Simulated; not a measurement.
An 8-atom cell of NaCoO2 (P6_3/mmc) from a materials database, relaxed with r2SCAN. The symmetry is P6_3/mmc (No. 194, hexagonal); conventional cell a = 2.876 Å, c = 10.416 Å, 9.33 Å³ an atom. Na is surrounded by 6 O at 2.32 Å; Co is surrounded by 6 O at 1.93 Å; O is surrounded by 3 Co at 1.93 Å and 3 Na at 2.32 Å.

```yaml
crystal:
  lattice:
    - [2.87619, 0.00000, 0.00000]
    - [-1.43809, 2.49085, 0.00000]
    - [0.00000, 0.00000, 10.41638]
  atoms:
    - { symbol: Na, position: [0.66667, 0.33333, 0.25000] }
    - { symbol: Na, position: [0.33333, 0.66667, 0.75000] }
    - { symbol: Co, position: [0.00000, 0.00000, 0.50000] }
    - { symbol: Co, position: [0.00000, 0.00000, 0.00000] }
    - { symbol: O, position: [0.33333, 0.66667, 0.40538] }
    - { symbol: O, position: [0.66667, 0.33333, 0.59462] }
    - { symbol: O, position: [0.66667, 0.33333, 0.90538] }
    - { symbol: O, position: [0.33333, 0.66667, 0.09462] }
```

4 runs of a plane-wave code on this cell differ in the functional (and in the settings that go with it). Levels are in eV from each run's valence top; v1 is the last filled band, c1 the first empty one.

Run A, mean stress -1.4 GPa (compression positive):
```tsv
point	v5	v3	v1	c1	c2	c3
Γ	-0.90	-0.86	-0.21	5.15	5.15	5.17
M	-1.24	-1.14	-0.74	4.69	4.89	5.12
K	-1.58	-0.70	-0.58	4.63	4.63	4.79
```

Run B, mean stress -1.5 GPa (compression positive):
```tsv
point	v5	v3	v1	c1	c2	c3
Γ	-0.87	-0.84	-0.22	5.95	5.95	5.97
M	-1.26	-1.15	-0.75	5.50	5.70	5.92
K	-1.60	-0.71	-0.58	5.43	5.43	5.59
```

Run C, mean stress 0.0 GPa (compression positive):
```tsv
point	v5	v3	v1	c1	c2	c3
Γ	-1.27	-1.26	-0.09	2.79	2.79	2.81
M	-1.04	-0.81	-0.46	2.26	2.46	2.72
K	-1.09	-0.44	-0.36	2.21	2.21	2.36
```

Run D, mean stress +6.3 GPa (compression positive):
```tsv
point	v5	v3	v1	c1	c2	c3
Γ	-1.22	-1.22	-0.09	2.04	2.04	2.07
M	-1.10	-0.67	-0.37	1.50	1.71	1.96
K	-0.98	-0.36	-0.28	1.42	1.42	1.57
```

Task: Match the runs to PBE, r2SCAN, HSE06, PBE0.

Result: A is HSE06, B is PBE0, C is r2SCAN, D is PBE. In order of the gap: PBE 0.93, r2SCAN 1.72, HSE06 4.04, PBE0 4.82 eV. The stress vanishes for r2SCAN, which relaxed the cell.

(Simulation; spin polarisation is off.)

The program warns that its thresholds are loose for a hybrid's stress.

The meshes of the hybrids are coarse, so their gaps aren't converged to the digits shown.

Wall times with 8 atoms in the input: PBE band structure, 5 s; r2SCAN single point, 7.6 s; PBE relaxation, 13 s; r2SCAN relaxation, 19 s; PBE0 single point, 62 s; HSE06 single point, 63 s. They ran on 4 threads of Arm Neoverse V1. Launch command: `dft run input.yaml --threads 4 --pin off --max-ram 5529MiB --backend cpu --events-out ev --progress --plain --runs-dir out`. This isn't a like-for-like benchmark. The hosts were shared, so the times are rough. The program was a development build.
